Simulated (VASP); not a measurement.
# Bi₂Te₃: layer in an electric field

Bi₂Te₃, sheet, 5 atoms in the cell. RPBE; PAW potentials Te, Bi_d (PBE set).

Vacuum (Å): 24; k-point spacing in the plane (1/Å): 0.16; In-plane mesh in multiples of three: yes; Starting cell: layer relaxed first with the same functional; Layers: 1; Field step (eV/Å): 0.01.

## Input

INCAR.step1:
```
ALGO = Normal
AMIN = 0.01
DIPOL = 0.5 0.5 0.5
EDIFF = 1E-8
EFIELD = -0.01
ENCUT = 440
GGA = RP
IDIPOL = 3
ISMEAR = 0
KPAR = 4
LASPH = True
LCHARG = False
LDIPOL = True
LREAL = False
LWAVE = False
NELM = 150
PREC = Accurate
SIGMA = 0.02
```

INCAR.step2, as INCAR.step1 but for:
```
- EFIELD = -0.01
```

INCAR.step3 changes the same tag again: EFIELD = 0.01.

KPOINTS:
```
Automatic mesh
0
Gamma
  12 12 1
  0 0 0
```

POSCAR:
```
Bi2Te3
1.0
    4.4830081570      0.0000000000      0.0000000000
    2.2415040785      3.8823989493      0.0000000000
    0.0000000000      0.0000000000     31.6007424208
Te Bi
3 2
Direct
    0.0000000000      0.0000000000      0.5000000000
    0.3333333333      0.3333333333      0.6202620862
    0.6666666667      0.6666666667      0.3797379138
    0.3333333333      0.3333333333      0.4341477650
    0.6666666667      0.6666666667      0.5658522350
```

Commands (each step's output is kept before the next begins):
```
cat potpaw_PBE.64/Te/POTCAR potpaw_PBE.64/Bi_d/POTCAR > POTCAR
cp INCAR.step1 INCAR
mpirun -np 4 vasp_std > vasp.out
rm WAVECAR CHG
cp INCAR.step2 INCAR
mpirun -np 4 vasp_std > vasp.out
rm WAVECAR CHG
cp INCAR.step3 INCAR
mpirun -np 4 vasp_std > vasp.out
```

## Result

- Polarisability along the normal (Å³ per cell): 13.76
- 4 pi alpha over area (Å): 9.93

Field series:

| EFIELD (eV/Å) | dipole along z (e Å, as printed) | gap on the mesh (eV) |
|---|---|---|
| -0.010 | -0.0096 | 0.962 |
| 0.000 | -0.0000 | 0.962 |
| 0.010 | 0.0096 | 0.962 |

Limits: Spin-orbit coupling, left out here, moves the band edges of Bi compounds by some tenths of an eV; the ions are held, so this is the electronic part of the response.

VASP 6.6.1 took 303 s on 4 cores (Intel Xeon 6975P-C (Granite Rapids)), a shared host.
